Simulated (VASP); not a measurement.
**TaInSe2 under changes of volume**

One of the cells (24.443 Å³/atom); the others are scaled copies at fixed shape and fractional positions:

```
Ta In Se
1.0
     3.46377    0.00000    0.00000
    -1.73188    2.99971    0.00000
     0.00000    0.00000    9.40980
Ta In Se
1 1 2
Direct
  0.66667 0.33333 0.50000
  0.33333 0.66667 0.00000
  0.33333 0.66667 0.32292
  0.33333 0.66667 0.67708
```

The cell comes from a database or a generator and needn't be the stable form of this composition.

```yaml
Program: VASP 6.6.1
Functional: PBE
Potentials_or_basis: VASP PAW PBE potentials, release 64 (Ta_pv, In_d, Se)
Cutoff: 520 eV
k_mesh: 9 × 9 × 3
Occupations: fermi-dirac, width 0.05 eV
Spin: no spin polarisation
```

```csv
volume (Å³/atom),energy over the lowest point (meV/atom),pressure (GPa),largest force (eV/Å)
22.526,?,?,?
23.005,25.81,5.8,0.834
23.484,11.53,3.7,0.535
24.443,0.00,0.2,0.005
24.922,1.66,-1.3,0.231
25.401,7.64,-2.7,0.450
```

Q: What does the run at 22.526 Å³/atom give?

A: Energy over the lowest point 46.56 meV/atom; pressure 8.0 GPa; largest force 1.158 eV/Å.

Worked out: A Birch-Murnaghan fit of order 3 (a polynomial in V^(-2/3)) to the other rows has its minimum at 24.51 Å³/atom with B0 = V·E''(V) = 81 GPa and B' = 4.2 at fixed shape and positions, which overstates the stiffness. It gives 46.60 meV/atom at 22.526 Å³/atom, against the run's 46.56, and -dE/dV = 8.1 GPa, against 8.0.

Energies are extrapolated to zero smearing.

Cost: 6 timed runs behind this (PBE equation of state; inputs of 4 atoms) took 40 to 45 s of wall time each (median 43 s), on one MPI rank of AMD EPYC 9R45 (Zen 5). Launch command: `mpirun -np 1 vasp_std > vasp.out`. The hosts were shared, so the times are rough.
